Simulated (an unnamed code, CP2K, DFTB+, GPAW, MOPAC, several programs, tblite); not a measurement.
**Many methods on one cell: ZnCl₂ (R-3m)**

A 3-atom cell of ZnCl₂ started from a crystallographic database, relaxed with r2SCAN+rVV10 in the unnamed code, was computed with several methods. Space group R-3m (No. 166), trigonal; conventional cell a = 3.535 Å, c = 17.427 Å, 20.95 Å³ an atom. Zn has 6 Cl at 2.45 Å; Cl has 3 Zn at 2.45 Å. No spin polarisation and no zero-point or thermal motion.

```cif
data_structure
_symmetry_space_group_name_H-M 'R-3m:H'
_symmetry_Int_Tables_number 166
_cell_length_a 3.5345
_cell_length_b 3.5345
_cell_length_c 17.4274
_cell_angle_alpha 90.000
_cell_angle_beta 90.000
_cell_angle_gamma 120.000
_cell_volume 188.55
loop_
_atom_site_label
_atom_site_type_symbol
_atom_site_symmetry_multiplicity
_atom_site_Wyckoff_symbol
_atom_site_fract_x
_atom_site_fract_y
_atom_site_fract_z
_atom_site_occupancy
Zn1 Zn 3 a 0.00000 0.00000 0.00000 1
Cl1 Cl 6 c 0.33333 0.66667 0.92179 1
```

Gaps and times are for a single point on this cell; volume and bulk modulus come from each method's own relaxation or energy curve at fixed shape, which is too stiff where a cell has free coordinates or axes. Times are rough, from shared hosts (Intel Xeon Platinum 8488C), and each method has its own mesh and cell size. A double dagger marks a value from a curve with shape and coordinates held. A star marks a curve whose lowest point is an end point. PM6 (MOPAC), PM7 (MOPAC), GFN1-xTB (tblite), GFN2-xTB (tblite) treat a cluster of cells at its zone centre, which samples few k points: where these miss a band edge, the gap comes out too large for that reason alone. Gaps from k meshes are read at a limited set of points (mesh, symmetry points, PBE's band edges), so each method's own least gap may be somewhat smaller. xTB and the PM methods were fitted mostly to molecules, and can miss a solid's gap by electronvolts. Minimal bases can be far off for gaps. Curves at held shape can't give the bulk modulus of a layered or molecular crystal, so none is listed. GLLB-SC's gap includes the derivative discontinuity. d marks a direct gap, i an indirect one (no mark: not told apart), a dash a value that wasn't computed or didn't pass its checks.

```tsv
method	kind	gap (eV)	own volume (Å³/atom)	bulk modulus (GPa)	atoms computed	processor time
light PBE (260 eV and a coarse mesh)	light plane-wave	4.35 i	–	–	3	0.77 s
PBE	semilocal	4.30 i	–	–	3	3.1 s
GFN1-xTB (DFTB+)	tight binding	4.31 d	–	–	3	–
GFN1-xTB (tblite)	tight binding	4.09	21.06‡	–	81	–
r2SCAN	semilocal	4.99 i	–	–	3	7.6 s
PM7 (MOPAC)	semi-empirical	6.95	18.99*‡	–	81	–
GFN2-xTB (tblite)	tight binding	5.16	20.24‡	–	81	–
PM6 (MOPAC)	semi-empirical	5.93	–	–	81	–
PBE/single zeta (GPAW)	small basis	4.13 i	–	–	3	–
PBE/SZV (CP2K)	small basis	4.57 i	–	–	3	–
PBE/DZVP (CP2K)	small basis	4.31 i	–	–	3	–
GLLB-SC (GPAW)	model potential	6.85	–	–	3	–
```

Against r2SCAN (4.99 eV) and with closed or daggered gaps left aside, the nearest gap at the points sampled is that of GFN2-xTB (tblite) (+0.17 eV) and the farthest that of PM7 (MOPAC) (+1.96 eV). r2SCAN is only a yardstick of convenience: semilocal gaps usually lie below measured ones, which GLLB-SC and hybrids aim to mend.
